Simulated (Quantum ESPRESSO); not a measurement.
SiO2:

```
Si O
1.0
    -5.10850    3.97895    2.47825
     5.10850   -3.97895    2.47825
     5.10850    3.97895   -2.47825
Si O
4 8
Direct
  0.14340 0.89817 0.04157
  0.85660 0.10183 0.95843
  0.14340 0.60183 0.74523
  0.85660 0.39817 0.25477
  0.90569 0.90569 0.00000
  0.90569 0.40569 0.50000
  0.03390 0.70843 0.82547
  0.88296 0.20843 0.17453
  0.12464 0.73590 0.23008
  0.50582 0.89456 0.76992
  0.12464 0.39456 0.88874
  0.50582 0.23590 0.11126
```

Base run:

```yaml
Program: Quantum ESPRESSO 7.5
Functional: LDA
Potentials_or_basis: GBRV 1.5 LDA
Cutoff: 612 eV
Density_cutoff: 4898 eV
k_mesh: 6 × 6 × 6
Occupations: fermi-dirac, width 0.05 eV
Spin: no spin polarisation
```

Its results: band gap on the k mesh 5.64 eV, indirect (least direct gap 5.93 eV); pressure -2.0 GPa; largest force 0.415 eV/Å.

The run is repeated on the same cell with these changes: functional from LDA to PBEsol; potentials or basis from GBRV 1.5 LDA to GBRV 1.5 PBEsol. What comes out?

Band gap on the k mesh 5.75 eV, indirect (least direct gap 6.03 eV); pressure 1.2 GPa; largest force 0.286 eV/Å.

Caveats: some levels on the path didn't converge (some runs).

Wall-clock times with 12 atoms in the input: PBEsol band structure, 10 min; LDA band structure, 11 min. They ran on 2 MPI ranks of Arm Neoverse V1. Each time covers all that its run computed. The hosts were shared, so the times are rough.
